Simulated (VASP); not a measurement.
BaO2:

```
Ba O
1.0
    -1.90080    1.90080    3.38930
     1.90080   -1.90080    3.38930
     1.90080    1.90080   -3.38930
Ba O
1 2
Direct
  0.00000 0.00000 0.00000
  0.60930 0.60930 0.00000
  0.39070 0.39070 0.00000
```

Base run:

* Program: VASP 6.6.1
* Functional: TPSS
* Potentials or basis: VASP PAW PBE potentials, release 64 (Ba_sv, O)
* Cutoff: 520 eV
* k mesh: 10 × 10 × 10
* Occupations: fermi-dirac, width 0.05 eV
* Spin: no spin polarisation

Its results: band gap on the k mesh 2.26 eV, direct; pressure 4.0 GPa; largest force 0.637 eV/Å.

Q: The run is repeated on the same cell with these changes: functional from TPSS to AM05; further incar settings from ALGO = Normal; EDIFF = 1e-07; NBANDS = 18 to ALGO = Fast; EDIFF = 1e-06. What comes out?

A: Band gap on the k mesh 2.09 eV, direct; pressure 1.5 GPa; largest force 0.176 eV/Å.

Caveats: the PAW data sets were made with another functional, which shifts forces and pressure a little; spin-orbit coupling is left out, which moves the levels of the heavy elements.

Wall time of the runs with 3 atoms in the input: AM05 band structure, 3.4 min on one MPI rank of AMD EPYC 7R13 (Zen 3); TPSS band structure, 4.3 min on one MPI rank of Intel Xeon 6975P-C (Granite Rapids). The times give a sense of scale, and aren't a controlled comparison. The hosts were shared with other jobs, which can slow a run.
